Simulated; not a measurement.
**What settings do to one calculation: Ni started on a Li site in rocksalt LiBr, 16 atoms, charge −1**

unnamed code (PAW, plane waves), atoms fixed. The base input:

```yaml
crystal:
  lattice:
    - [0.000000, 5.411314, 5.411314]
    - [5.411314, 0.000000, 5.411314]
    - [5.411314, 5.411314, 0.000000]
  atoms:
    - { symbol: Br, position: [0.757332, 0.250164, 0.247598] }
    - { symbol: Br, position: [0.250006, 0.753744, 0.749728] }
    - { symbol: Br, position: [0.254244, 0.743822, 0.253112] }
    - { symbol: Br, position: [0.743138, 0.250560, 0.752659] }
    - { symbol: Br, position: [0.249772, 0.242871, 0.746742] }
    - { symbol: Br, position: [0.754737, 0.748166, 0.247171] }
    - { symbol: Br, position: [0.252989, 0.247328, 0.248099] }
    - { symbol: Br, position: [0.734097, 0.756036, 0.763061] }
    - { symbol: Li, position: [0.003738, 0.991278, 0.002441] }
    - { symbol: Li, position: [0.006510, 0.997480, 0.491061] }
    - { symbol: Li, position: [0.501838, 0.495824, 0.004310] }
    - { symbol: Li, position: [0.009999, 0.498594, 0.001818] }
    - { symbol: Li, position: [0.504240, 0.992340, 0.500834] }
    - { symbol: Li, position: [0.497384, 0.001201, 0.005710] }
    - { symbol: Li, position: [0.998072, 0.503388, 0.494984] }
    - { symbol: Ni, position: [0.499650, 0.487874, 0.499815] }
kpoints:
  mp_grid: { grid: [2, 2, 2], shift: [0.5, 0.5, 0.5] }
hamiltonian:
  xc: pbesol
total_charge: -1
scf:
  occupations: { method: fermi_dirac, width: 0.01 }
output:
  forces: true
  eigenvalues: true
  populations: true
  charged_corrections: { epsilon: 13 }
  write_density: true
  write_potential: true
  elf: true
  volumetric_format: npy
```

Command:

```sh
dft run in.yaml --threads 8 --pin off --max-ram 13300MiB --runs-dir r --events-out ev --progress --plain
```

It converged in 10 iterations and 1.2 s of wall time on 8 threads of an EPYC 9R45 processor, on a host shared with other runs; peak host memory 0.78 GiB; largest force component 0.28 eV/Å. The cutoff was the default, 420 eV. The base isn't a converged reference: it has few k points, and its atoms are unrelaxed. Each run below changes the keys shown and caps the iterations.

```csv
run,changed,ending,iterations,free energy less the base (meV per atom),rms change of forces (eV/Å),change of pressure (GPa),"wall time (s, shared host)"
1,"ecutwfc 550 eV, mixing beta 0.6, dr2_threshold 1e-05, max_iter 70",converged,11,-0.7,0.000,–,1.6 CPU
2,"dr2_threshold 0.01, ecutwfc 350 eV, n_extra_bands 1, max_iter 60",converged,6,1.4,0.004,–,0.9 CPU
3,"max_iter 6, xc rpbe",not converged,–,–,–,–,–
4,"accuracy high, xc_grid 2 (2 is the default), max_iter 50, k points a 2×2×2 mesh centred on Γ",converged,19,4.4,0.040,–,1.5 CPU
5,"mixing beta 0.2, dispersion rvv10, max_iter 70",refused,–,–,–,–,–
6,"dr2_threshold 1e-09, ecutwfc 240 eV, max_iter 80",converged,12,334.5,0.037,–,0.6 CPU
```

Question: Which changes leave the result alone, and which of the same physical model moves the forces most?

Answer: The forces move by under 0.002 eV/Å in run 1. Run 4 (accuracy high, xc_grid 2 (2 is the default), max_iter 50, k points a 2×2×2 mesh centred on Γ) moves them most among the runs with the same functional, charge and dispersion term, by 0.040 eV/Å.

Question: Why did some runs give no result?

Answer: - run 3: did not converge after 6 iterations: dr2 = 1.16e-4 (threshold 1.00e-7), under the density mixer `msr1`, which `scf.mixing.algorithm: auto` chose by the deck's other keys (type `scf.mixing.algorithm: msr1` to keep it);
- run 5: inconsistent input (hamiltonian.dispersion, hamiltonian.xc): `dispersion: rvv10` has no transferable b for PBE exchange — Sabatini et al. (2013) fitted b=6.3 to rPW86, and the PBE refits of Peng & Perdew (2017) are task-dependent (b=6.6 S22 / b=10.0 layered). …
